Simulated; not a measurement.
## InCo3N: computed properties

Theory: DFT PBE, scalar-relativistic, plane waves, PAW.

Cutoff 420 eV; k points 10×10×10 on the computed 5-atom cell (Γ-centred); Gaussian smearing, width 0.10 eV; collinear spin from starting moments 0 1.01 1.01 1.01 0.12 μB.

The structure is relaxed at this level of theory with its symmetry kept. Whether it is the stable form of this composition wasn't checked.

Space group Pm-3m (No. 221). a = 3.849 Å, b = 3.849 Å, c = 3.849 Å, α = 90.00°, β = 90.00°, γ = 90.00°
```json
{"atom": "In", "site": "1a", "symmetry": "m-3m", "x": "0.0000", "y": "0.0000", "z": "0.0000"}
{"atom": "Co", "site": "3c", "symmetry": "4/mm.m", "x": "0.5000", "y": "0.5000", "z": "0.0000"}
{"atom": "N", "site": "1b", "symmetry": "m-3m", "x": "0.5000", "y": "0.5000", "z": "0.5000"}
```

```json
{"Space group": "Pm-3m (No. 221)", "Volume per atom": "11.40 Å³", "Formation energy from the elements' standard states (uncorrected)": "-0.023 eV/atom", "Kohn–Sham band gap": "none (metal)", "Density of states at the Fermi level": "2.43 states/eV per cell", "Löwdin character within 0.5 eV of the Fermi level": "Co 3d 89 %", "Bulk modulus": "197 GPa", "Its pressure derivative": "4.6", "Bader charges (e)": "In (1 in the cell) 0.42, Co (3 in the cell) 0.29, N (1 in the cell) -1.29", "Total moment": "2.87 μB per cell", "Site moments (μB; atoms counted from 1 over the whole cell)": "Co (atom 2) 0.92, Co (atom 3) 0.92, Co (atom 4) 0.92, N (atom 5) 0.11"}
```

Only this magnetic start was tried.

Cost: 12 of the runs behind this took 4 to 80 s of wall time each (median 31 s), on one thread of Intel Xeon 6975P-C (Granite Rapids), where recorded. For example: PBE single point (7 runs), 25 to 33 s each; PBE cell relaxation, 80 s. Each time covers all that its run computed. Some hosts were shared, so the times are rough. The program was a development build.
